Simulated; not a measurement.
**Band table of HgSe**

```
Hg Se
1.0
     0.00000    2.90461    2.90461
     2.90461    0.00000    2.90461
     2.90461    2.90461    0.00000
Hg Se
1 1
Direct
  0.00000 0.00000 0.00000
  0.50000 0.50000 0.50000
```

Atom numbers follow the list: Hg1, Se2.

The cell is the one relaxed in the Materials Project (mp-957), not relaxed further here; entries there can be hypothetical.

Method: DFT, PBEsol, all-electron LAPW, Dirac equation with spin-orbit coupling.

Sampling and basis: a Γ-centred 10×10×10 k mesh, Fermi–Dirac smearing of 0.03 eV, basis error target 0.25 meV/atom, no spin polarisation.

Path points, in fractions of the reciprocal vectors: Γ (0.000, 0.000, 0.000), X (0.500, 0.000, 0.500), U (0.625, 0.250, 0.625), K (0.375, 0.375, 0.750), L (0.500, 0.500, 0.500), W (0.500, 0.250, 0.750). Levels in eV from the Fermi level, one of each degenerate spinor pair; bands 51 to 79, counted from the lowest band of the run. The gap is zero.

```
# k(1/Å) point b51 b53 b55 b57 b59 b61 b63 b65 b67 b69 b71 b73 b75 b77 b79
0.000 Γ -13.26 -7.30 -7.30 -5.51 -5.51 -5.50 -1.44 -1.36 -0.79 -0.79 7.97 9.08 9.08 9.32 9.75
0.216 - -13.17 -7.32 -7.30 -5.60 -5.52 -5.49 -2.52 -1.28 -0.88 0.60 6.86 8.14 8.41 8.73 10.36
0.433 - -12.93 -7.36 -7.29 -5.76 -5.53 -5.44 -3.18 -1.57 -1.15 1.90 5.21 7.22 7.86 8.52 12.00
0.649 - -12.67 -7.29 -7.28 -5.76 -5.55 -5.34 -3.47 -1.99 -1.55 0.52 6.36 6.60 8.20 8.98 13.37
0.865 - -12.50 -7.28 -7.01 -5.55 -5.42 -5.23 -3.73 -2.36 -1.93 -1.34 6.23 8.10 8.94 9.85 14.15
1.082 X -12.45 -7.28 -6.85 -5.56 -5.18 -4.86 -4.21 -2.52 -2.10 -2.09 6.12 8.78 9.40 10.39 14.57
1.158 - -12.45 -7.28 -6.86 -5.57 -5.20 -4.88 -4.17 -2.77 -2.25 -1.62 6.13 8.72 9.33 10.29 14.27
1.235 - -12.43 -7.29 -6.88 -5.60 -5.23 -4.92 -4.07 -3.20 -2.14 -1.09 6.17 8.56 9.14 10.02 13.74
1.311 - -12.41 -7.31 -6.91 -5.64 -5.29 -4.98 -3.93 -3.58 -1.95 -0.55 6.21 8.33 8.85 9.70 13.20
1.388 - -12.38 -7.33 -6.95 -5.71 -5.34 -5.07 -3.88 -3.74 -1.70 -0.03 6.17 8.04 8.51 9.48 12.69
1.464 U -12.36 -7.35 -7.00 -5.80 -5.39 -5.17 -4.09 -3.53 -1.41 0.48 6.02 7.69 8.13 9.49 12.21
1.596 - -12.35 -7.37 -7.03 -5.84 -5.45 -5.18 -4.20 -3.26 -1.61 1.12 5.75 7.28 7.82 10.05 12.01
1.729 - -12.34 -7.39 -7.05 -5.87 -5.50 -5.16 -4.28 -2.85 -2.10 1.91 5.14 7.17 7.51 10.80 11.74
1.861 - -12.34 -7.39 -7.05 -5.87 -5.50 -5.16 -4.28 -2.85 -2.10 1.91 5.14 7.17 7.51 10.80 11.74
1.994 - -12.35 -7.37 -7.03 -5.84 -5.45 -5.18 -4.20 -3.26 -1.61 1.12 5.75 7.28 7.82 10.05 12.01
2.126 K -12.36 -7.35 -7.00 -5.80 -5.39 -5.17 -4.09 -3.53 -1.41 0.48 6.02 7.69 8.13 9.49 12.21
2.356 - -12.36 -7.43 -7.19 -6.06 -5.52 -5.35 -4.32 -2.81 -0.44 1.91 4.98 6.40 7.19 10.93 11.03
2.585 - -12.55 -7.45 -7.29 -6.06 -5.58 -5.41 -4.23 -2.06 0.15 3.15 3.88 5.75 6.71 10.14 11.95
2.815 - -12.87 -7.39 -7.31 -5.83 -5.57 -5.46 -3.77 -1.46 -0.10 2.12 5.11 6.50 6.96 9.57 10.71
3.044 - -13.15 -7.32 -7.30 -5.60 -5.53 -5.49 -2.75 -1.17 -0.64 0.53 6.84 7.89 8.38 9.26 9.88
3.274 Γ -13.26 -7.30 -7.30 -5.51 -5.51 -5.50 -1.44 -1.36 -0.79 -0.79 7.97 9.08 9.08 9.32 9.75
3.461 - -13.19 -7.31 -7.30 -5.57 -5.52 -5.50 -2.54 -1.07 -0.70 0.18 7.12 8.23 8.78 9.31 9.82
3.648 - -12.99 -7.36 -7.32 -5.73 -5.53 -5.51 -3.65 -0.75 -0.45 1.37 5.81 6.97 7.65 9.22 10.12
3.836 - -12.71 -7.41 -7.36 -5.97 -5.58 -5.53 -4.39 -0.35 -0.13 2.25 4.80 5.83 6.55 9.55 10.87
4.023 - -12.44 -7.46 -7.43 -6.28 -5.67 -5.52 -4.68 0.00 0.16 2.59 4.36 5.00 5.78 10.43 11.72
4.210 L -12.33 -7.48 -7.47 -6.42 -5.70 -5.52 -4.73 0.15 0.28 2.60 4.33 4.66 5.50 11.25 12.19
4.363 - -12.33 -7.47 -7.43 -6.35 -5.68 -5.50 -4.72 -0.31 0.03 2.98 3.51 5.23 6.21 10.94 12.13
4.516 - -12.34 -7.44 -7.31 -6.18 -5.64 -5.45 -4.68 -1.26 -0.56 2.56 3.89 6.05 7.10 10.83 11.47
4.669 - -12.34 -7.41 -7.15 -5.98 -5.56 -5.32 -4.54 -2.17 -1.48 2.19 4.55 6.93 7.42 10.84 11.35
4.822 - -12.34 -7.38 -7.03 -5.86 -5.49 -5.10 -4.18 -2.87 -2.47 2.03 5.14 7.21 7.42 11.12 11.72
4.975 W -12.34 -7.38 -6.98 -5.82 -5.47 -4.98 -3.72 -3.16 -3.14 2.00 5.43 7.23 7.28 11.48 11.97
5.083 - -12.35 -7.36 -6.97 -5.79 -5.45 -4.98 -3.69 -3.44 -2.88 1.54 5.91 6.87 7.72 11.11 12.35
5.191 - -12.38 -7.33 -6.94 -5.72 -5.39 -4.96 -3.72 -3.55 -2.65 0.60 6.43 7.08 8.22 10.64 12.90
5.299 - -12.41 -7.30 -6.90 -5.63 -5.29 -4.93 -3.96 -3.30 -2.46 -0.42 6.26 8.09 8.72 10.30 13.48
5.408 - -12.44 -7.29 -6.86 -5.58 -5.21 -4.89 -4.14 -2.89 -2.33 -1.35 6.15 8.65 9.23 10.26 14.11
5.516 X -12.45 -7.28 -6.85 -5.56 -5.18 -4.86 -4.21 -2.52 -2.10 -2.09 6.12 8.78 9.40 10.39 14.57
```

Run time: the run behind this (2 atoms in its input) took 4.5 min (wall time) on one thread (processor not recorded). Command: `dft run input.yaml --threads 1 --pin off --max-ram 2048MiB --backend cpu --events-out ev --progress --plain --runs-dir out`. The program was a development build.
